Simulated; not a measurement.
# NbRh3: lattice vibrations and screening

This session takes NbRh3 and sets out to relax the cell, tighten the relaxation for response calculations, compute the phonons at Γ and, if it has a gap, its response to an electric field and read the electric field gradients at the nuclei.

Method: DFT PBEsol, scalar-relativistic, plane waves, PAW.

## 1. The system as given

It takes space group Pm-3m (No. 221, cubic). Conventional cell: a = 3.865 Å, b = 3.865 Å, c = 3.865 Å, α = 90.00°, β = 90.00°, γ = 90.00°. Nb (site symmetry m-3m) is surrounded by 12 Rh at 2.73 Å. Rh (site symmetry 4/mmm) is surrounded by 4 Nb at 2.73 Å and 8 Rh at 2.73 Å.

Coordinates:

```cif
data_structure
_symmetry_space_group_name_H-M 'Pm-3m'
_symmetry_Int_Tables_number 221
_cell_length_a 3.8650
_cell_length_b 3.8650
_cell_length_c 3.8650
_cell_angle_alpha 90.000
_cell_angle_beta 90.000
_cell_angle_gamma 90.000
_cell_volume 57.74
loop_
_atom_site_label
_atom_site_type_symbol
_atom_site_symmetry_multiplicity
_atom_site_Wyckoff_symbol
_atom_site_fract_x
_atom_site_fract_y
_atom_site_fract_z
_atom_site_occupancy
Nb1 Nb 1 a 0.00000 0.00000 0.00000 1
Rh1 Rh 3 c 0.00000 0.50000 0.50000 1
```

The structure comes from the Crystallography Open Database.

## 2. A first look at the start

The input, input.yaml:

```yaml
crystal:
  lattice:
    - [3.865, 0.0, 0.0]
    - [0.0, 3.865, 0.0]
    - [0.0, 0.0, 3.865]
  atoms:
    - { symbol: Nb, position: [0.0, 0.0, 0.0] }
    - { symbol: Rh, position: [0.0, 0.5, 0.5] }
    - { symbol: Rh, position: [0.5, 0.0, 0.5] }
    - { symbol: Rh, position: [0.5, 0.5, 0.0] }
basis:
  ecutwfc: 420
kpoints:
  mp_grid: { grid: [6, 6, 6] }
hamiltonian:
  xc: pbesol
scf:
  occupations: { method: gaussian, width: 0.1 }
output:
  forces: true
  stress: true
  eigenvalues: true
```

Started as:

```sh
> dft run input.yaml --threads 2 --pin off --max-ram 5120MiB --backend cpu --events-out ev --progress --plain --runs-dir out
```

The program printed, shortened:

```text
[...]
SCF converged after 6 iterations
Free energy (F): -23513.865033 eV
[...]
E sigma→0 (E₀):  -23513.857375 eV
Entropy (-TS):   -0.015316 eV (-3.829 meV/atom)
Fermi energy:    21.559142 eV
[...]
--- Forces (eV/Å), atoms counted from 1 ---
  atom   1  Nb     0.00000000     0.00000000    -0.00000000
  atom   2  Rh     0.00000000    -0.00000000    -0.00000000
  atom   3  Rh    -0.00000000    -0.00000000     0.00000000
  atom   4  Rh    -0.00000000    -0.00000000    -0.00000000
[...]
--- Stress (GPa, compression-positive) ---
       -4.062783       0.000000       0.000000
        0.000000      -4.062783       0.000000
        0.000000       0.000000      -4.062783
  P = ⅓ Tr σ = -4.0628 GPa (-40.628 kbar)
--- Band table (eV; the first three rows and the last of 20) ---
[...]
```

It took 5.7 s on 2 threads of an x86-64 CPU, shared host; peak memory 0.37 GiB.

Read-out: pressure -4.1 GPa, largest force 0.00 eV/Å, gap on this mesh none (metal). The gap decides the next run's mesh: 12×12×12 points.

## 3. Relaxing cell and atoms

Changes to input.yaml since step 2:

```diff
@@ -13,3 +13,3 @@
 kpoints:
-  mp_grid: { grid: [6, 6, 6] }
+  mp_grid: { grid: [12, 12, 12] }
 hamiltonian:
@@ -22 +22,6 @@
   eigenvalues: true
+relax:
+  adjacent_minimum: "off"
+  f_tol: 0.005
+  max_steps: 80
+  cell: { stress_tol: 0.05 }
```

Started as:

```sh
> dft run input.yaml --threads 2 --pin off --max-ram 5120MiB --backend cpu --events-out ev --progress --plain --runs-dir out
```

The program printed:

```text
Warning: RAYON_NUM_THREADS=2 ignored (pool sized by the plan → 2); use --threads N
Engine: dft, x86_64-unknown-linux-gnu
Pseudopotentials: kind: paw
Pseudopotential: Nb, paw, valence charge 13, recommended cutoff 420 eV (normal), Nb.paw
Pseudopotential: Rh, paw, valence charge 17, recommended cutoff 420 eV (normal), Rh.paw
Functional definition: PBEsol
  exchange = pbesol_x
  correlation = pbesol_c
Crystal: 4 atoms, lattice volume = 57.736 Å³
Basis set: ecut = 420 eV, 1141 PW (Γ), exchange–correlation on 54×54×54 points (8 copies of the dense FFT grid, shifted against one another)
Bands: 39, of which v1, the nominal top of the filled ones, is band 32 counted from 1 (31 counted from 0)
Symmetry: 48 space group operations
Space group: Pm-3m (ITA 221), of the structure as read, at distance tolerance 3.9e-5 Å
k-points: 84 of 1728
Non-local potential: Nb, projectors of the file, l = 0: 3, l = 1: 2, l = 2: 2, l = 3: 1
Non-local potential: Rh, projectors of the file, l = 0: 3, l = 1: 2, l = 2: 2, l = 3: 1
PAW form: soft (Blöchl's): semilocal exchange-correlation on the pseudo side does not see the compensation charge
PAW frozen core: Nb, regenerated for the run's functional, and the local potential with it (the file was generated under x = pbe(κ = 0.804, μ = 0.2195149727645171), c = pbe(β = 0.06672455060314922))
PAW frozen core: Rh, regenerated for the run's functional, and the local potential with it (the file was generated under x = pbe(κ = 0.804, μ = 0.2195149727645171), c = pbe(β = 0.06672455060314922))
PAW one-centre angular grid: Nb, 590 points (default); XC on 64 Gauss nodes
PAW one-centre angular grid: Rh, 590 points (default); XC on 64 Gauss nodes
Initial density: superposition of atomic densities (neutral atoms: chi_scale 0, normalization atom), corrected by the library's trained network
Initial wavefunctions: pseudopotential atomic-orbital guess
Functional: x = pbesol(κ = 0.804, μ = 0.12345679012345678), c = pbesol(β = 0.046)
SCF iter   1: F=—  HF=-23513.885074 eV  |F-HF|=—  |Δ(HF+E_count)|=         —  Δρ=9.46e-3  dr2=5.27e-2  ethr=1.77e-3  ⟨swp⟩=5.5  Hψ=11025  notcnv=0
preconditioner: auto → Kerker (q_TF=auto, 2.776 Å⁻¹)  [metal: Δε(μ)=0.031 eV  Ē_g=5.463 eV  σ=0.100 eV  W_gap=0.18  n_scr=18 (ndim 8)  ℏωp=27.6 eV  f_vac=0.000  D(μ)=2.07/eV (n_scr^D=18)]
SCF iter   2: F=—  HF=-23513.878216 eV  |F-HF|=—  |Δ(HF+E_count)|=   6.86e-3  Δρ=3.93e-3  dr2=8.77e-3  ethr=8.23e-5  ⟨swp⟩=1.8  Hψ=4694  notcnv=0
SCF iter   3: F=—  HF=-23513.875967 eV  |F-HF|=—  |Δ(HF+E_count)|=   2.25e-3  Δρ=7.03e-4  dr2=1.05e-4  ethr=1.37e-5  ⟨swp⟩=2.0  Hψ=4377  notcnv=0
SCF iter   4: F=—  HF=-23513.875950 eV  |F-HF|=—  |Δ(HF+E_count)|=   1.63e-5  Δρ=1.06e-4  dr2=6.04e-6  ethr=1.64e-7  ⟨swp⟩=2.6  Hψ=6045  notcnv=0
SCF iter   5: F=—  HF=-23513.875943 eV  |F-HF|=—  |Δ(HF+E_count)|=   7.10e-6  Δρ=2.83e-5  dr2=3.17e-7  ethr=9.43e-9  ⟨swp⟩=2.6  Hψ=5375  notcnv=0
SCF iter   6: F=-23513.875943 eV  HF=-23513.875943 eV  |F-HF|=2.42e-9  |Δ(HF+E_count)|=   3.18e-8  Δρ=5.10e-6  dr2=1.18e-8  ethr=1.56e-10  ⟨swp⟩=7.1  Hψ=11072  notcnv=0
SCF 1 converged in 6 iterations: F = -23513.875943 eV  dr2 = 1.18e-8
relax step   1: F+E_penalty+E_count = -23513.87594317 eV  Δ(F+E_penalty+E_count) = +0.000e0 eV  max|allowed force component| = 3.124e-28 eV/Å  Δτ_max = 0.0000 Å  P = -4.172 GPa  Ω = 57.736 Å³  (6 SCF iters, dr2 threshold 1.00e-7 eV, accepted)
Crystal: 4 atoms, lattice volume = 55.671 Å³
Basis set: ecut = 420 eV, 1045 PW (Γ), exchange–correlation on 54×54×54 points (8 copies of the dense FFT grid, shifted against one another)
Initial density: handed on by an earlier stage of this run
Initial wavefunctions: those handed on with the density
iter 1 solved again at ethr=1.01e-4 eV; its pass at ethr=3.10e-3 eV (dr2=6.47e-2 eV) is discarded
SCF iter   1: F=—  HF=-23513.873124 eV  |F-HF|=—  |Δ(HF+E_count)|=         —  Δρ=7.74e-3  dr2=6.00e-2  ethr=1.01e-4  ⟨swp⟩=1.0  Hψ=13777  notcnv=0
preconditioner: auto → Kerker (q_TF=auto, 2.792 Å⁻¹)  [metal: Δε(μ)=0.017 eV  Ē_g=5.695 eV  σ=0.100 eV  W_gap=0.10  n_scr=18 (ndim 8)  ℏωp=28.2 eV  f_vac=0.000  D(μ)=2.00/eV (n_scr^D=18)]
SCF iter   2: F=—  HF=-23513.867715 eV  |F-HF|=—  |Δ(HF+E_count)|=   5.41e-3  Δρ=3.82e-3  dr2=1.60e-2  ethr=9.38e-5  ⟨swp⟩=1.0  Hψ=3277  notcnv=0
SCF iter   3: F=—  HF=-23513.865901 eV  |F-HF|=—  |Δ(HF+E_count)|=   1.81e-3  Δρ=5.44e-4  dr2=2.37e-4  ethr=2.50e-5  ⟨swp⟩=1.3  Hψ=3357  notcnv=0
SCF iter   4: F=—  HF=-23513.865870 eV  |F-HF|=—  |Δ(HF+E_count)|=   3.19e-5  Δρ=9.29e-5  dr2=5.81e-6  ethr=3.71e-7  ⟨swp⟩=2.1  Hψ=4613  notcnv=0
SCF iter   5: F=—  HF=-23513.865869 eV  |F-HF|=—  |Δ(HF+E_count)|=   4.84e-7  Δρ=2.59e-5  dr2=7.24e-7  ethr=9.08e-9  ⟨swp⟩=2.1  Hψ=5557  notcnv=0
SCF iter   6: F=-23513.865869 eV  HF=-23513.865869 eV  |F-HF|=2.01e-8  |Δ(HF+E_count)|=   1.24e-7  Δρ=7.29e-6  dr2=3.02e-8  ethr=6.25e-10  ⟨swp⟩=4.9  Hψ=11121  notcnv=0
SCF 2 converged in 6 iterations: F = -23513.865869 eV  dr2 = 3.02e-8
relax step   2: F+E_penalty+E_count = -23513.86586896 eV  Δ(F+E_penalty+E_count) = +1.007e-2 eV  max|allowed force component| = 1.962e-29 eV/Å  Δτ_max = 0.0000 Å  P = +6.262 GPa  Ω = 55.671 Å³  energy of the carried Pulay correction = +1.045e-3 eV  (6 SCF iters, dr2 threshold 4.00e-7 eV, rejected (line search))
Crystal: 4 atoms, lattice volume = 56.892 Å³
iter 1 solved again at ethr=3.32e-5 eV; its pass at ethr=3.10e-3 eV (dr2=2.13e-2 eV) is discarded
SCF iter   1: F=—  HF=-23513.890705 eV  |F-HF|=—  |Δ(HF+E_count)|=         —  Δρ=4.70e-3  dr2=2.31e-2  ethr=3.32e-5  ⟨swp⟩=1.0  Hψ=13744  notcnv=0
preconditioner: auto → Kerker (q_TF=auto, 2.782 Å⁻¹)  [metal: Δε(μ)=0.012 eV  Ē_g=5.582 eV  σ=0.100 eV  W_gap=0.07  n_scr=18 (ndim 8)  ℏωp=27.8 eV  f_vac=0.000  D(μ)=2.09/eV (n_scr^D=18)]
SCF iter   2: F=—  HF=-23513.888660 eV  |F-HF|=—  |Δ(HF+E_count)|=   2.05e-3  Δρ=2.31e-3  dr2=6.11e-3  ethr=3.32e-5  ⟨swp⟩=1.0  Hψ=3278  notcnv=0
SCF iter   3: F=—  HF=-23513.887972 eV  |F-HF|=—  |Δ(HF+E_count)|=   6.87e-4  Δρ=3.21e-4  dr2=8.52e-5  ethr=9.55e-6  ⟨swp⟩=1.2  Hψ=3349  notcnv=0
SCF iter   4: F=—  HF=-23513.887953 eV  |F-HF|=—  |Δ(HF+E_count)|=   1.91e-5  Δρ=5.56e-5  dr2=2.02e-6  ethr=1.33e-7  ⟨swp⟩=2.0  Hψ=4493  notcnv=0
SCF iter   5: F=—  HF=-23513.887956 eV  |F-HF|=—  |Δ(HF+E_count)|=   2.67e-6  Δρ=1.77e-5  dr2=3.21e-7  ethr=3.15e-9  ⟨swp⟩=2.1  Hψ=5760  notcnv=0
SCF iter   6: F=—  HF=-23513.887956 eV  |F-HF|=—  |Δ(HF+E_count)|=   5.18e-8  Δρ=5.59e-6  dr2=1.96e-8  ethr=5.01e-10  ⟨swp⟩=2.3  Hψ=4335  notcnv=0
SCF iter   7: F=—  HF=-23513.887956 eV  |F-HF|=—  |Δ(HF+E_count)|=   3.31e-9  Δρ=9.51e-7  dr2=5.01e-10  ethr=3.06e-11  ⟨swp⟩=2.0  Hψ=4386  notcnv=0
SCF iter   8: F=—  HF=-23513.887956 eV  |F-HF|=—  |Δ(HF+E_count)|=  1.06e-10  Δρ=2.33e-7  dr2=4.48e-11  ethr=1.00e-12  ⟨swp⟩=4.2  Hψ=11630  notcnv=0
SCF iter   9: F=-23513.887956 eV  HF=-23513.887956 eV  |F-HF|=3.64e-12  |Δ(HF+E_count)|=  1.46e-11  Δρ=6.36e-8  dr2=2.63e-12  ethr=1.00e-12  ⟨swp⟩=3.9  Hψ=9191  notcnv=0
SCF 3 converged in 9 iterations: F = -23513.887956 eV  dr2 = 2.63e-12
relax step   3: F+E_penalty+E_count = -23513.88795596 eV  Δ(F+E_penalty+E_count) = -1.201e-2 eV  max|allowed force component| = 1.423e-28 eV/Å  Δτ_max = 0.0000 Å  P = -0.171 GPa  Ω = 56.892 Å³  energy of the carried Pulay correction = +4.225e-4 eV  (9 SCF iters, accepted)
Crystal: 4 atoms, lattice volume = 56.857 Å³
iter 1 solved again at ethr=2.81e-8 eV; its pass at ethr=3.10e-3 eV (dr2=1.80e-5 eV) is discarded
SCF iter   1: F=—  HF=-23513.888007 eV  |F-HF|=—  |Δ(HF+E_count)|=         —  Δρ=1.35e-4  dr2=1.88e-5  ethr=2.81e-8  ⟨swp⟩=2.7  Hψ=12984  notcnv=0
preconditioner: auto → Kerker (q_TF=auto, 2.783 Å⁻¹)  [metal: Δε(μ)=0.026 eV  Ē_g=5.565 eV  σ=0.100 eV  W_gap=0.15  n_scr=18 (ndim 8)  ℏωp=27.9 eV  f_vac=0.000  D(μ)=2.09/eV (n_scr^D=18)]
SCF iter   2: F=—  HF=-23513.887993 eV  |F-HF|=—  |Δ(HF+E_count)|=   1.44e-5  Δρ=6.59e-5  dr2=4.92e-6  ethr=2.81e-8  ⟨swp⟩=1.0  Hψ=3278  notcnv=0
SCF iter   3: F=—  HF=-23513.887992 eV  |F-HF|=—  |Δ(HF+E_count)|=   5.57e-7  Δρ=9.27e-6  dr2=7.66e-8  ethr=7.69e-9  ⟨swp⟩=1.2  Hψ=3337  notcnv=0
iter 4 did not close the SCF: its close was put off for the readings that it lacked (scf_convergence_deferred on its scf_iter line)
SCF iter   4: F=-23513.887992 eV  HF=-23513.887992 eV  |F-HF|=1.04e-9  |Δ(HF+E_count)|=   7.42e-9  Δρ=1.65e-6  dr2=1.87e-9  ethr=1.20e-10  ⟨swp⟩=2.1  Hψ=4405  notcnv=0
iter 5 did not close the SCF: its close was put off for the readings that it lacked (scf_convergence_deferred on its scf_iter line)
SCF iter   5: F=-23513.887992 eV  HF=-23513.887992 eV  |F-HF|=1.64e-10  |Δ(HF+E_count)|=  2.26e-10  Δρ=4.69e-7  dr2=2.22e-10  ethr=2.92e-12  ⟨swp⟩=2.2  Hψ=5675  notcnv=0
SCF iter   6: F=-23513.887992 eV  HF=-23513.887992 eV  |F-HF|=1.09e-11  |Δ(HF+E_count)|=  2.91e-11  Δρ=1.30e-7  dr2=1.02e-11  ethr=1.00e-12  ⟨swp⟩=1.0  Hψ=6892  notcnv=0
SCF 4 converged in 6 iterations: F = -23513.887992 eV  dr2 = 1.02e-11
relax step   4: F+E_penalty+E_count = -23513.88799227 eV  Δ(F+E_penalty+E_count) = -3.631e-5 eV  max|allowed force component| = 7.626e-30 eV/Å  Δτ_max = 0.0000 Å  P = +0.005 GPa  Ω = 56.857 Å³  energy of the carried Pulay correction = +4.404e-4 eV  (6 SCF iters, dr2 threshold 7.31e-8 eV, accepted)
Initial wavefunctions: pseudopotential atomic-orbital guess (no wavefunctions were taken with the density)
iter 1 solved again at ethr=1.13e-7 eV; its pass at ethr=3.10e-3 eV (dr2=7.26e-5 eV) is discarded
SCF iter   1: F=—  HF=-23513.887548 eV  |F-HF|=—  |Δ(HF+E_count)|=         —  Δρ=2.87e-5  dr2=5.93e-8  ethr=1.13e-7  ⟨swp⟩=3.0  Hψ=18699  notcnv=0
preconditioner: auto → Kerker (q_TF=auto, 2.783 Å⁻¹)  [metal: Δε(μ)=0.026 eV  Ē_g=5.565 eV  σ=0.100 eV  W_gap=0.14  n_scr=18 (ndim 8)  ℏωp=27.9 eV  f_vac=0.000  D(μ)=2.09/eV (n_scr^D=18)]
SCF iter   2: F=—  HF=-23513.887534 eV  |F-HF|=—  |Δ(HF+E_count)|=   1.32e-5  Δρ=1.51e-5  dr2=1.51e-8  ethr=9.26e-11  ⟨swp⟩=2.2  Hψ=5962  notcnv=0
SCF iter   3: F=—  HF=-23513.887534 eV  |F-HF|=—  |Δ(HF+E_count)|=   1.41e-8  Δρ=9.70e-7  dr2=9.58e-11  ethr=2.36e-11  ⟨swp⟩=2.0  Hψ=5816  notcnv=0
iter 4 did not close the SCF: its close was put off for the readings that it lacked (scf_convergence_deferred on its scf_iter line)
SCF iter   4: F=-23513.887534 eV  HF=-23513.887534 eV  |F-HF|=0.00e0  |Δ(HF+E_count)|=  1.31e-10  Δρ=2.21e-7  dr2=5.90e-12  ethr=1.00e-12  ⟨swp⟩=1.0  Hψ=3276  notcnv=0
iter 5 did not close the SCF: its close was put off for the readings that it lacked (scf_convergence_deferred on its scf_iter line)
SCF iter   5: F=-23513.887534 eV  HF=-23513.887534 eV  |F-HF|=0.00e0  |Δ(HF+E_count)|=  3.64e-12  Δρ=3.72e-8  dr2=5.09e-13  ethr=1.00e-12  ⟨swp⟩=1.0  Hψ=3276  notcnv=0
iter 6 did not close the SCF: its close was put off for the readings that it lacked (scf_convergence_deferred on its scf_iter line)
SCF iter   6: F=-23513.887534 eV  HF=-23513.887534 eV  |F-HF|=7.28e-12  |Δ(HF+E_count)|=  3.64e-12  Δρ=9.05e-9  dr2=4.63e-14  ethr=1.00e-12  ⟨swp⟩=1.0  Hψ=3276  notcnv=0
iter 7 did not close the SCF: its close was put off for the readings that it lacked (scf_convergence_deferred on its scf_iter line)
SCF iter   7: F=-23513.887534 eV  HF=-23513.887534 eV  |F-HF|=3.64e-12  |Δ(HF+E_count)|=  7.28e-12  Δρ=2.58e-9  dr2=5.52e-15  ethr=1.00e-12  ⟨swp⟩=1.0  Hψ=3276  notcnv=0
SCF iter   8: F=-23513.887534 eV  HF=-23513.887534 eV  |F-HF|=3.64e-12  |Δ(HF+E_count)|=  7.28e-12  Δρ=6.14e-10  dr2=1.22e-16  ethr=1.00e-12  ⟨swp⟩=1.0  Hψ=6888  notcnv=0
SCF 5 converged in 8 iterations: F = -23513.887534 eV  dr2 = 1.22e-16
relax step   5: F+E_penalty+E_count = -23513.88753431 eV  Δ(F+E_penalty+E_count) = +4.580e-4 eV  max|allowed force component| = 2.169e-29 eV/Å  Δτ_max = 0.0000 Å  P = +0.005 GPa  Ω = 56.857 Å³  stress off target by 5.01e-3 GPa  SCF on the basis re-selected at this cell (its energy is not comparable with the rows above)  (8 SCF iters)
basis re-selected at this cell: Δ(F+E_penalty+E_count) = +4.580e-4 eV, ΔP = -0.000 GPa vs the last step (what re-selecting the basis moved, of the pressure what is left beyond the Pulay correction that the steps carried, after the strain that the cell walked since its last selection, with what the two solves' SCF thresholds leave and, on support functions, any second-order correction that the steps lacked; it is no measure of the basis error at this ecutwfc). This SCF's stress stands 5.01e-3 GPa from its target on what of the cell is left free (relax.cell.stress_tol is 5.00e-2 GPa) and its largest allowed force component is 2.17e-29 eV/Å (relax.f_tol is 5.00e-3 eV/Å): within both
SCF converged after 8 iterations
Free energy (F): -23513.887534 eV
Harris-Foulkes:  -23513.887534 eV  (|F-HF|=3.64e-12)
Internal energy: -23513.877088 eV  (E = F + TS)
E sigma→0 (E₀):  -23513.882311 eV
Entropy (-TS):   -0.010446 eV (-2.612 meV/atom)
Fermi energy:    21.993858 eV
--- Per-component energies (eV) ---
  E_band       = -297.570169
  E_kinetic    = 2118.787081
  E_local      = -5473.655429  (includes V_loc(G=0)·N_el)
  E_nonlocal   = 1187.445549
  E_hartree    = 1921.649695
  E_xc         = -839.167733
  E_vxc        = -1050.160544  (∫ρ·V_xc dr)
  E_paw        = -13588.650809  (= ΣΔE_a)
  E_vpaw       = -923.288656  (= ΣTr[D̂ρ^β])
  E_aug_tail   = 0.002439  (compensation charges beyond the density's cutoff)
  E_ewald      = -8841.305190
  E_core_change = 1.017308  (= ΣΔE_core)
  E_smearing   = -0.010446  (= −TS)
  E_closure    = -0.000000  (closes the sum)
  Σ components = -23513.887534   (vs F -23513.887534, Δ=0.00e0)
--- Forces (eV/Å), atoms counted from 1 ---
  atom   1  Nb     0.00000000    -0.00000000     0.00000000
  atom   2  Rh     0.00000000     0.00000000    -0.00000000
  atom   3  Rh     0.00000000    -0.00000000     0.00000000
  atom   4  Rh    -0.00000000     0.00000000    -0.00000000
  max |Σ_I F_I| component: 4.10e-29 eV/Å
--- Stress (GPa, compression-positive) ---
        0.005009      -0.000000       0.000000
       -0.000000       0.005009      -0.000000
        0.000000      -0.000000       0.005009
  P = ⅓ Tr σ = 0.0050 GPa (0.050 kbar)
--- Band table (eV; the first three rows and the last of 84) ---
  k-point 0: bands = ["-56.5811", "-56.4816", "-56.4816", "-33.2528", "-24.6801", "-24.6801", "-24.6801", "-24.4350", "-24.4350", "-24.4350", "-24.2127", "-24.2127", "-24.2127", "-9.3245", "-9.3245", "-9.3245", "14.2909", "15.7508", "15.7508", "16.1019", "16.3263", "16.3263", "16.3263", "19.3559", "19.3559", "19.3559", "21.4368", "21.4368", "22.4653", "22.9888", "22.9888", "22.9888", "24.7600", "24.7600", "25.5060", "25.5060", "25.5060", "25.8949", "25.8949"]
  k-point 1: bands = ["-56.5795", "-56.4831", "-56.4816", "-33.2530", "-24.6756", "-24.6756", "-24.6727", "-24.4363", "-24.4363", "-24.4354", "-24.2202", "-24.2159", "-24.2159", "-9.3304", "-9.3257", "-9.3257", "14.3885", "15.8160", "15.8230", "16.1610", "16.3667", "16.3927", "16.3927", "19.2905", "19.4018", "19.4018", "21.3651", "21.4516", "22.3906", "22.6847", "22.6847", "22.9890", "24.4909", "24.6830", "24.9755", "24.9755", "25.3513", "25.8858", "26.6261"]
  k-point 2: bands = ["-56.5752", "-56.4875", "-56.4816", "-33.2535", "-24.6627", "-24.6627", "-24.6510", "-24.4405", "-24.4405", "-24.4368", "-24.2421", "-24.2247", "-24.2247", "-9.3466", "-9.3291", "-9.3291", "14.6739", "16.0000", "16.0327", "16.3327", "16.4862", "16.5903", "16.5903", "19.1032", "19.5350", "19.5350", "21.1602", "21.4900", "21.9744", "21.9744", "22.1684", "22.9897", "23.7396", "24.3661", "24.3661", "24.4801", "24.9837", "25.8623", "27.6827"]
  k-point 83: bands = ["-56.5142", "-56.5142", "-56.5142", "-33.2476", "-24.7648", "-24.6806", "-24.6806", "-24.6806", "-24.2809", "-24.2809", "-24.2809", "-24.1932", "-24.1932", "-9.3561", "-9.3561", "-9.3561", "16.0764", "16.0764", "16.0764", "16.3368", "18.8671", "18.8671", "18.8671", "19.3935", "19.3935", "19.3935", "19.6704", "19.6704", "22.5486", "22.5486", "22.5486", "22.6406", "23.1405", "23.1405", "23.1405", "24.5144", "24.5144", "24.5144", "25.0540"]
--- Relaxed structure (4 steps of the walk, 3 accepted, 1 SCFs on fresh bases) ---
  F+E_penalty+E_count = -23513.88753431 eV   max|allowed force component| = 2.169e-29 eV/Å   (the final SCF, on the basis selected at the relaxed cell)
  cell:  # Å, volume = 56.8568 Å³
    - [3.845274650581357, 1.2839532962581571e-33, 0.0]
    - [9.62964972193618e-34, 3.845274650581357, 4.81482486096809e-34]
    - [0.0, 5.135813185032629e-34, 3.845274650581357]
  atoms:
    - { symbol: Nb, position: [-2.610628405197633e-46, -1.8263776930575664e-47, -1.3926498725737823e-47] }
    - { symbol: Rh, position: [3.731179535288705e-47, 0.5, 0.5] }
    - { symbol: Rh, position: [0.5, 1.0691058840368783e-47, 0.5] }
    - { symbol: Rh, position: [0.5, 0.5, 7.783090835788474e-48] }
```

It took 85 s on 2 threads of an x86-64 CPU, shared host; peak memory 0.48 GiB.

Relaxation path:

| step | E - E(step 1) (eV/cell) | largest force component (eV/Å) | pressure (GPa) | volume (Å³) |
| --- | --- | --- | --- | --- |
| 1 | 0.0000 | 0.0000 | -4.17 | 57.74 |
| 2 | 0.0101 | 0.0000 | 6.26 | 55.67 |
| 3 | -0.0120 | 0.0000 | -0.17 | 56.89 |
| 4 | -0.0120 | 0.0000 | 0.01 | 56.86 |
| 5 | -0.0116 | 0.0000 | 0.01 | 56.86 |

Step 1 is the start. Step 5 repeats the geometry before it on a plane-wave basis chosen anew for that cell, so its energy need not be comparable with the rows above. Step 2 was tried and not accepted.

|  | before | after | change |
| --- | --- | --- | --- |
| a (Å) | 3.865 | 3.845 | -0.5 % |
| b (Å) | 3.865 | 3.845 | -0.5 % |
| c (Å) | 3.865 | 3.845 | -0.5 % |
| volume (Å³/atom) | 14.43 | 14.21 | -1.5 % |
| shortest distance (Å) | 2.733 | 2.719 | -0.5 % |
| space group (0.01 Å) | Pm-3m | Pm-3m | same |

Forces and stress were held to the start's 48 operations: a distortion of lower symmetry was not tested.

(Part 1 of 3 ends here.)
